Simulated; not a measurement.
## InAs across functionals

```xyz
2
Lattice="0.0000 3.0240 3.0240 3.0240 0.0000 3.0240 3.0240 3.0240 0.0000" Properties=species:S:1:pos:R:3 pbc="T T T"
In    0.0000    0.0000    0.0000
As    4.5360    4.5360    4.5360
```

Atom numbers follow the list: In1, As2.

The conventional cell has a = 6.048 Å, b = 6.048 Å, c = 6.048 Å, α = 90.00°, β = 90.00°, γ = 90.00°. In (atom 1) has 4 As at 2.62 Å as nearest neighbours. Around As (atom 2) lie 4 In at 2.62 Å.

The cell is COD entry 1537448, as deposited and not checked against the literature; nothing was relaxed. It is an old determination, and later ones may differ.

Spin–orbit coupling is left out, though it moves levels of the heavy atoms by tenths of an eV or more.

One fixed cell is solved with several functionals by LAPW (all electrons), scalar-relativistically. A positive pressure means that the functional wants a larger cell.

The runs use a Γ-centred 10×10×10 k mesh, Fermi–Dirac smearing of 0.08 eV, basis error target 0.5 meV/atom, no spin polarisation.

Gaps under 0.4 eV may close at points that the mesh misses.

```json
{"setting": "PBE", "P (GPa)": "3.89", "gap over the k mesh and a high-symmetry path (eV)": "none", "lowest level at Γ above −25 eV, from the valence-band top or, without a gap, the Fermi level (eV)": "-14.56"}
{"setting": "LDA", "P (GPa)": "-0.63", "gap over the k mesh and a high-symmetry path (eV)": "none", "lowest level at Γ above −25 eV, from the valence-band top or, without a gap, the Fermi level (eV)": "-14.49"}
{"setting": "PBEsol", "P (GPa)": "1.14", "gap over the k mesh and a high-symmetry path (eV)": "none", "lowest level at Γ above −25 eV, from the valence-band top or, without a gap, the Fermi level (eV)": "-14.50"}
{"setting": "r²SCAN", "P (GPa)": "1.88", "gap over the k mesh and a high-symmetry path (eV)": "0.25", "lowest level at Γ above −25 eV, from the valence-band top or, without a gap, the Fermi level (eV)": "-14.90"}
```

Cost: 4 timed runs behind this (inputs of 2 atoms) took 25 to 41 s of wall time each, on one thread (processor not recorded). The program was a development build.
